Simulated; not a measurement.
# CuO: equation of state with LDA

The system is CuO.

```
Cu O
1.0
     2.87950    0.00000    0.00000
     0.03907    2.87928    0.00000
     0.01750    0.01724    5.17634
Cu O
2 2
Direct
  0.00000 0.50000 0.00000
  0.50000 0.00000 0.50000
  0.99842 0.00167 0.74989
  0.00158 0.99833 0.25011
```

The cell comes from a database or a generator and needn't be the stable form of this composition.

- Program: an electronic-structure code
- Task: equation of state
- Functional: LDA
- Potentials or basis: all-electron LAPW, scalar-relativistic
- Basis error allowed: 0.002 eV/atom
- k mesh: 9 × 9 × 5
- Occupations: fermi-dirac, width 0.05 eV
- Spin: no spin polarisation

```
Equilibrium volume                        : 10.23 Å³/atom
Bulk modulus at fixed shape and positions : 196 GPa
Pressure derivative of the bulk modulus   : 4.7
```

Energy against volume, from the lowest point:
| volume (Å³/atom) | energy (meV/atom) |
| --- | --- |
| 10.085 | 1.02 |
| 10.300 | 0.00 |
| 10.515 | 4.28 |
| 10.729 | 13.25 |
| 10.944 | 26.40 |
| 11.158 | 43.26 |
| 11.373 | 63.40 |

All runs of the series together: 7.9 min on 2 threads of Arm Neoverse V1 (shared host).

Caveat: the cell was scaled at fixed shape and fractional positions, which overstates the stiffness of a crystal with free parameters, most of all of layers and chains; the run has no spin polarisation.
